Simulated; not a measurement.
# ZrSeS: an axial (c/a) deformation path

One table from this session's results is given with a row withheld; the runs are named, their logs left out.

Computed with an electronic-structure code (DFT LDA, scalar-relativistic, plane waves, PAW, unless a step's input says otherwise).

## The system as given

The structure is trigonal, space group P3m1 (No. 156). Conventional cell: a = 3.750 Å, b = 3.750 Å, c = 6.235 Å, α = 90.00°, β = 90.00°, γ = 120.00°. Around Zr (site symmetry 3m) lie 3 S at 2.57 Å and 3 Se at 2.70 Å. Se (site symmetry 3m) has 3 Zr at 2.70 Å as nearest neighbours. Around S (site symmetry 3m) lie 3 Zr at 2.57 Å.

Structure file:

```cif
data_structure
_symmetry_space_group_name_H-M 'P3m1'
_symmetry_Int_Tables_number 156
_cell_length_a 3.7500
_cell_length_b 3.7500
_cell_length_c 6.2348
_cell_angle_alpha 90.000
_cell_angle_beta 90.000
_cell_angle_gamma 120.000
_cell_volume 75.93
loop_
_atom_site_label
_atom_site_type_symbol
_atom_site_symmetry_multiplicity
_atom_site_Wyckoff_symbol
_atom_site_fract_x
_atom_site_fract_y
_atom_site_fract_z
_atom_site_occupancy
Zr1 Zr 1 a 0.00000 0.00000 0.01251 1
Se1 Se 1 c 0.66667 0.33333 0.75338 1
S1 S 1 b 0.33333 0.66667 0.23411 1
```

The structure comes from the Materials Project (structure only).

The first run:

Contents of input.yaml:

```yaml
crystal:
  lattice:
    - [3.7500238339, 0.0, 0.0]
    - [-1.8750119169, 3.2476159049, 0.0]
    - [0.0, 0.0, 6.2348208942]
  atoms:
    - { symbol: Zr, position: [0.66666667, 0.33333333, 0.01250955] }
    - { symbol: Se, position: [0.33333333, 0.66666667, 0.75337843] }
    - { symbol: S, position: [0.0, 0.0, 0.23411203] }
basis:
  ecutwfc: 420
kpoints:
  mp_grid: { grid: [6, 6, 4] }
hamiltonian:
  xc: lda
scf:
  occupations: { method: gaussian, width: 0.1 }
output:
  forces: true
  stress: true
  eigenvalues: true
```

Among the steps run: A first look at the start; At ρ = 0.850; ρ = 1.200; Point ρ = 0.920; At ρ = 1.100; ρ = 0.960; At ρ = 1.050.

One table of the session follows, with a row left open; its other results are not shown here.

| ρ | ΔE (meV/atom) | pressure (GPa) | gap on the mesh (eV) |
| --- | --- | --- | --- |
| 0.850 | 100.3 | -6.0 | 0.60 |
| 0.920 | ? | ? | ? |
| 0.960 | 12.1 | -4.8 | 0.74 |
| 1.000 | 0.0 | -4.4 | 0.59 |
| 1.050 | -0.7 | -4.1 | 0.32 |
| 1.100 | 14.1 | -3.8 | 0.04 |
| 1.200 | 83.2 | -3.7 | 0.00 |

**Question.** Estimate the row for ρ = 0.920.

Worked estimate for «ΔE (meV/atom)». A straight line through the neighbours (0.850, 100.3) and (0.960, 12.1) gives 100.3 + (12.1 − 100.3) × (0.920 − 0.850) / (0.960 − 0.850) = 44.2; a parabola fitted to 3 rows on both sides gives 34.9.

**Answer.** ΔE (meV/atom): 34.7; pressure (GPa): -5.2; gap on the mesh (eV): 0.73. In «ΔE (meV/atom)» the line misses by +9.5 and the parabola by +0.2.

Where the gap reads zero, the mesh chosen for the insulator is on the coarse side.

To keep in mind: Layers here are held mostly by dispersion, which this level lacks, so their spacing and the stiffness across them are unreliable there.

Cost: 7 of the runs behind this (LDA single point; inputs of 3 atoms) took 4.5 to 17 s of wall time each (median 16 s), on one thread (processor not recorded). The program was a development build.
